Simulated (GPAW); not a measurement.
# LiBr (Fm-3m) in GPAW: equation of state

Aim: energy against volume of LiBr in PBEsol, for its equilibrium volume and stiffness.

Program: GPAW 26.7.0. These are calculated values, not measurements. Logs are shortened: lines on timing, memory, paths and dates and some standing lists are left out, and cuts for length are marked. The log counts tension as positive stress, the text compression.

**1. The structure**

It takes space group Fm-3m (No. 225, cubic). Conventional cell: a = 5.501 Å, b = 5.501 Å, c = 5.501 Å, α = 90.00°, β = 90.00°, γ = 90.00°. Br (site symmetry m-3m) is surrounded by 6 Li at 2.75 Å. Li (site symmetry m-3m) is surrounded by 6 Br at 2.75 Å.

**2. Equation of state, PBEsol**

Input file run.py:

```python
from ase import Atoms
from ase.eos import EquationOfState
from ase.io import Trajectory
from ase.units import GPa
from gpaw import GPAW, PW, setup_paths

setup_paths.insert(0, '.')

atoms = Atoms(['Br', 'Li'],
              cell=[[0.0, 2.75065, 2.75065],
                    [2.75065, 0.0, 2.75065],
                    [2.75065, 2.75065, 0.0]],
              scaled_positions=[[0.5, 0.5, 0.5],
                                [0.0, 0.0, 0.0]],
              pbc=True)

traj = Trajectory('eos.traj', 'w')
volumes, energies = [], []
for x in [0.94, 0.96, 0.98, 1.0, 1.02, 1.04, 1.06]:
    a = atoms.copy()
    a.set_cell(atoms.cell * x**(1 / 3), scale_atoms=True)
    calc = GPAW(mode=PW(800),
                xc='PBEsol',
                kpts={'size': (8, 8, 8), 'gamma': True},
                occupations={'name': 'fermi-dirac', 'width': 0.05},
                nbands=11,
                convergence={'density': 1e-05, 'energy': 1e-05},
                maxiter=150,
                txt=f'eos-{x:.2f}.txt')
    a.calc = calc
    energies.append(a.get_potential_energy(force_consistent=True))
    volumes.append(a.get_volume())
    p = -a.get_stress()[:3].mean() / GPa
    calc.write(f'eos-{x:.2f}.gpw')
    traj.write(a)
    print(f'{x:.2f} {volumes[-1]:10.4f} A^3 {energies[-1]:14.6f} eV {p:9.3f} GPa', flush=True)

v0, e0, B = EquationOfState(volumes, energies, eos='birchmurnaghan').fit()
print(f'V0 = {v0:.4f} A^3, E0 = {e0:.6f} eV, B0 = {B / GPa:.2f} GPa')
```

Potentials or basis: PAW data sets generated in the run's folder for this functional, pw.

Run with:

```
$ gpaw-setup -f PBEsol Br Li
$ OMP_NUM_THREADS=1 python run.py
```

The log of the run:

```text
__  _  _
 | _ |_)|_||  |
 |__||  | ||/\| - 26.7.0

Input parameters:
  mode=PW(ecut=800.0),
  convergence={'density': 1e-05, 'energy': 1e-05},
  kpts=MonkhorstPack(size=(8, 8, 8), gamma=True),
  maxiter=150,
  nbands=11,
  occupations=Occupations(name='fermi-dirac', width=0.05),
  xc=XC(name='PBEsol')

Diagonalizing LCAO Hamiltonian
Converting LCAO to pw mode

               Br

       Li

Atoms  # Å, Bohr magnetons
|   | symbol |        x |        y |        z |    initial magnetic moments |
|---|--------|----------|----------|----------|-----------------------------|
| 0 |     Br | 2.694499 | 2.694499 | 2.694499 | ( 0.0000,  0.0000,  0.0000) |
| 1 |     Li | 0.000000 | 0.000000 | 0.000000 | ( 0.0000,  0.0000,  0.0000) |

Unit cell  # Å
| periodic |        x |        y |        z |  lengths |    angles |
|----------|----------|----------|----------|----------|-----------|
|      yes | 0.000000 | 2.694499 | 2.694499 | 3.810596 | 60.000000 |
|      yes | 2.694499 | 0.000000 | 2.694499 | 3.810596 | 60.000000 |
|      yes | 2.694499 | 2.694499 | 0.000000 | 3.810596 | 60.000000 |

Number of symmetries: 48
Symmetry operations  # r_c * U_cc + t_c -> r_c
|    | kind |            matrix            |
|----|------|------------------------------|
|  0 |  σ   |  1, 0, 0,  1, 0,-1,  1,-1, 0 |
|  1 |  C2  |  1, 0, 0,  1,-1, 0,  1, 0,-1 |
|  2 |  E   |  1, 0, 0,  0, 1, 0,  0, 0, 1 |
|  3 |  σ   |  1, 0, 0,  0, 0, 1,  0, 1, 0 |
|  4 |  C4  |  1, 0,-1,  1, 0, 0,  1,-1, 0 |
|  5 |  S6  |  1, 0,-1,  1,-1, 0,  1, 0, 0 |
|  6 |  σ   |  1, 0,-1,  0, 1,-1,  0, 0,-1 |
|  7 |  C3  |  1, 0,-1,  0, 0,-1,  0, 1,-1 |
|  8 |  S6  |  1,-1, 0,  1, 0, 0,  1, 0,-1 |
|  9 |  C4  |  1,-1, 0,  1, 0,-1,  1, 0, 0 |
| 10 |  C3  |  1,-1, 0,  0,-1, 1,  0,-1, 0 |
| 11 |  σ   |  1,-1, 0,  0,-1, 0,  0,-1, 1 |
| 12 |  σ   |  0, 1, 0,  1, 0, 0,  0, 0, 1 |
| 13 |  C4  |  0, 1, 0,  0, 1,-1, -1, 1, 0 |
| 14 |  C3  |  0, 1, 0,  0, 0, 1,  1, 0, 0 |
| 15 |  S6  |  0, 1, 0, -1, 1, 0,  0, 1,-1 |
| 16 |  C2  |  0, 1,-1,  1, 0,-1,  0, 0,-1 |
| 17 |  σ   |  0, 1,-1,  0, 1, 0, -1, 1, 0 |
| 18 |  S4  |  0, 1,-1,  0, 0,-1,  1, 0,-1 |
| 19 |  C4  |  0, 1,-1, -1, 1, 0,  0, 1, 0 |
| 20 |  C3  |  0, 0, 1,  1, 0, 0,  0, 1, 0 |
| 21 |  σ   |  0, 0, 1,  0, 1, 0,  1, 0, 0 |
| 22 |  S6  |  0, 0, 1,  0,-1, 1, -1, 0, 1 |
| 23 |  C4  |  0, 0, 1, -1, 0, 1,  0,-1, 1 |
| 24 |  S4  |  0, 0,-1,  1, 0,-1,  0, 1,-1 |
| 25 |  C3  |  0, 0,-1,  0, 1,-1,  1, 0,-1 |
| 26 |  C2  |  0, 0,-1,  0,-1, 0, -1, 0, 0 |
| 27 |  S6  |  0, 0,-1, -1, 0, 0,  0,-1, 0 |
| 28 |  S4  |  0,-1, 1,  1,-1, 0,  0,-1, 0 |
| 29 |  C4  |  0,-1, 1,  0, 0, 1, -1, 0, 1 |
| 30 |  C2  |  0,-1, 1,  0,-1, 0,  1,-1, 0 |
| 31 |  σ   |  0,-1, 1, -1, 0, 1,  0, 0, 1 |
| 32 |  C3  |  0,-1, 0,  1,-1, 0,  0,-1, 1 |
| 33 |  S6  |  0,-1, 0,  0, 0,-1, -1, 0, 0 |
| 34 |  S4  |  0,-1, 0,  0,-1, 1,  1,-1, 0 |
| 35 |  C2  |  0,-1, 0, -1, 0, 0,  0, 0,-1 |
| 36 |  C2  | -1, 1, 0,  0, 1, 0,  0, 1,-1 |
| 37 |  S6  | -1, 1, 0,  0, 1,-1,  0, 1, 0 |
| 38 |  S4  | -1, 1, 0, -1, 0, 1, -1, 0, 0 |
| 39 |  C3  | -1, 1, 0, -1, 0, 0, -1, 0, 1 |
| 40 |  S6  | -1, 0, 1,  0, 0, 1,  0,-1, 1 |
| 41 |  C2  | -1, 0, 1,  0,-1, 1,  0, 0, 1 |
| 42 |  C3  | -1, 0, 1, -1, 1, 0, -1, 0, 0 |
| 43 |  S4  | -1, 0, 1, -1, 0, 0, -1, 1, 0 |
| 44 |  C2  | -1, 0, 0,  0, 0,-1,  0,-1, 0 |
| 45 |  i   | -1, 0, 0,  0,-1, 0,  0, 0,-1 |
| 46 |  σ   | -1, 0, 0, -1, 1, 0, -1, 0, 1 |
| 47 |  C2  | -1, 0, 0, -1, 0, 1, -1, 1, 0 |

BZ-sampling:
  Number of BZ points: 512
  Number of IBZ points: 29

  Monkhorst-Pack size: [8, 8, 8]
  Monkhorst-Pack shift: [0.0625, 0.0625, 0.0625]

K-points  # in reciprocal-cell coordinates
|     |                                coordinates |     weight |
|-----|--------------------------------------------|------------|
|   0 | (  0.00000000,   0.00000000,   0.00000000) | 0.00195312 |
|   1 | (  0.12500000,   0.12500000,   0.00000000) | 0.01171875 |
|   2 | (  0.12500000,   0.12500000,   0.12500000) | 0.01562500 |
|   3 | (  0.25000000,   0.12500000,   0.12500000) | 0.02343750 |
|   4 | (  0.25000000,   0.25000000,   0.00000000) | 0.01171875 |
|   5 | (  0.25000000,   0.25000000,   0.12500000) | 0.04687500 |
|   6 | (  0.25000000,   0.25000000,   0.25000000) | 0.01562500 |
|   7 | (  0.37500000,   0.25000000,  -0.37500000) | 0.04687500 |
|   8 | (  0.37500000,   0.25000000,   0.12500000) | 0.04687500 |
|   9 | (  0.37500000,   0.25000000,   0.25000000) | 0.04687500 |
| ... |                                            |            |
|  28 | (  0.50000000,   0.50000000,   0.50000000) | 0.00781250 |

Plane wave coefficients: 2044
Cutoff: 800.0 eV

Spin-components: 1 (collinear spins)
Bands:           11
Projectors:      10
Spin-degeneracy: 2
Datatype:        complex128

Parallelization:
  kpt:    1
  domain: 1
  band:   1

Density:
  Valence electrons: 8.0
  Components: 1
  Grid points: [25 25 25]
  Charge: 0.0  # |e|

Potential:
  Grid points: [25 25 25]

species:
  Br:
    name:    Bromine
    Z:       35.0
    valence: 7
    core:    28
    charge:  0.0  # [|e|]
    compensation charges:
      type: gauss
      rc: 0.35  # [Å]
      lmax: 2
    cutoffs:
      filter: 1.98  # [Å]
      core: 2.38  # [Å]
    projectors
    | kind |    occ | energy [eV] | rcut [Å] |
    |------|--------|-------------|----------|
    |   4s |  2.000 |     -20.120 |    1.111 |
    |   4p |  5.000 |      -7.856 |    1.111 |
    |    s |        |       7.091 |    1.111 |
    |    p |        |      19.355 |    1.111 |
    |    d |        |       0.000 |    1.111 |

    Using partial waves for Br as LCAO basis

  Li:
    name:    Lithium
    Z:       3.0
    valence: 1
    core:    2
    charge:  0.0  # [|e|]
    compensation charges:
      type: gauss
      rc: 0.33  # [Å]
      lmax: 2
    cutoffs:
      filter: 1.91  # [Å]
      core: 2.55  # [Å]
    projectors
    | kind |    occ | energy [eV] | rcut [Å] |
    |------|--------|-------------|----------|
    |   2s |  1.000 |      -2.822 |    1.058 |
    |   2p |  0.000 |      -1.056 |    1.058 |
    |    s |        |      24.389 |    1.058 |
    |    p |        |      26.155 |    1.058 |
    |    d |        |       0.000 |    1.058 |

    Using partial waves for Li as LCAO basis

Reference energy: -71056.392437  # eV

eigensolver:
  PPCG
  Converge bands: occupied
  niter=2

density mixing:
  MSR1-Mixer
  Pratt-step length: 0.05
  Maximum mixing coefficient: 0.75
  Old densities: 10
  SVD Regularization: 0.005
  Good broyden scale: 1.0
  Trust region scale: 1.0
  Backstep threshold: 4.0
  History deletion threshold: 6.0
  Fourier metric: weight=20.0, sigma=0.015

occupation numbers:
  Fermi-Dirac:
    width: 0.0500  # eV

poisson solver:
  ecut: 6400.0  # eV

xc functional:
  name: PBEsol with 2 nearest neighbor stencil

convergence criteria:
- Maximum integral of absolute [dens]ity change: 1e-05 electrons / valence electron
- Maximum [total energy] change in last 3 cyles: 1e-05 eV / valence electron
- Maximum integral of absolute [eigenst]ate change: 4e-08 eV^2 / valence electron
maximum number of iterations: 150

SCF iterations
|iter     | |      energy | eigst |  dens |
|---------|-|-------------|-------|-------|
|iter:   1| |   -6.903413 | -1.08 |       |
|iter:   2| |   -6.903741 | -2.94 | -1.41 |
|iter:   3| |   -6.909506 | -3.49 | -1.43 |
|iter:   4| |   -6.910944 | -4.25 | -1.94 |
|iter:   5| |   -6.910982 | -6.17 | -2.84 |
|iter:   6| |   -6.910991c| -6.74 | -3.20 |
|iter:   7| |   -6.910991c| -7.92c| -4.60 |
|iter:   8| |   -6.910991c| -8.29c| -5.02c|

Converged in 8 steps
Energy contributions relative to reference atoms: (reference = -71056.392437)

Energy contributions:
  Kinetic:           9.658811
  Coulomb:          -9.703051
  Zero:             -0.002557
  External:          0.000000
  Xc:               -6.864195
  Entropy:           0.000000
  Spinorbit:         0.000000
  ----------------------------
  Free energy:      -6.910991
  Extrapolated:     -6.910991

dipole moment: (-3.103752, -3.103752, -3.103752)  # |e|*Ang

Fermi level: 3.681
Eigenvalues  # (at kpt = [0.000, 0.000, 0.000])
| band index |      eig [eV] | occ [0-2] |
|------------|---------------|-----------|
|          0 |       -12.427 |     2.000 |
|          1 |         1.246 |     2.000 |
|          2 |         1.246 |     2.000 |
|          3 |         1.246 |     2.000 |
|          4 |         6.296 |     0.000 |
|          5 |        11.697 |     0.000 |
|          6 |        11.697 |     0.000 |
|          7 |        11.697 |     0.000 |
|          8 |        13.741 |     0.000 |
|          9 |        13.741 |     0.000 |
|         10 |        13.741 |     0.000 |

Gap: 5.049 eV
Transition (v -> c):
  (s=0, k=0, n=3, [0.00, 0.00, 0.00]) -> (s=0, k=0, n=4, [0.00, 0.00, 0.00])
No difference between direct/indirect transitions

Stress tensor  # eV/Ang^3
|         x |         y |         z |
|-----------|-----------|-----------|
| -0.002756 |  0.000000 |  0.000000 |
|  0.000000 | -0.002756 | -0.000000 |
|  0.000000 | -0.000000 | -0.002756 |

# Writing to eos-0.94.gpw (mode='')
```

eos-0.96.txt:

```text
SCF iterations
|iter     | |      energy | eigst |  dens |
|---------|-|-------------|-------|-------|
|iter:   1| |   -6.903823 | -1.11 |       |
|iter:   2| |   -6.904311 | -2.95 | -1.40 |
|iter:   3| |   -6.910173 | -3.54 | -1.42 |
|iter:   4| |   -6.911595 | -4.30 | -1.94 |
|iter:   5| |   -6.911637 | -6.11 | -2.83 |
|iter:   6| |   -6.911647c| -6.69 | -3.19 |
[... 34 lines left out ...]
|         10 |        13.481 |     0.000 |

Gap: 4.951 eV
Transition (v -> c):
  (s=0, k=0, n=3, [0.00, 0.00, 0.00]) -> (s=0, k=0, n=4, [0.00, 0.00, 0.00])
No difference between direct/indirect transitions

Stress tensor  # eV/Ang^3
|        x |         y |         z |
|----------|-----------|-----------|
| 0.001111 |  0.000000 |  0.000000 |
| 0.000000 |  0.001111 | -0.000000 |
| 0.000000 | -0.000000 |  0.001111 |

# Writing to eos-0.96.gpw (mode='')
```

It took 87 s on 1 thread of Arm Neoverse V1, shared host; peak memory 0.24 GiB.

What came out:

```yaml
Equilibrium_volume: 19.86 Å³/atom
Bulk_modulus: 29 GPa
Pressure_derivative_of_the_bulk_modulus: 4.4
```

Energy against volume, from the lowest point:
```csv
volume (Å³/atom),energy (meV/atom)
19.563,0.33
19.979,0.00
20.395,1.19
20.812,3.73
21.228,7.49
21.644,12.33
22.060,18.14
```
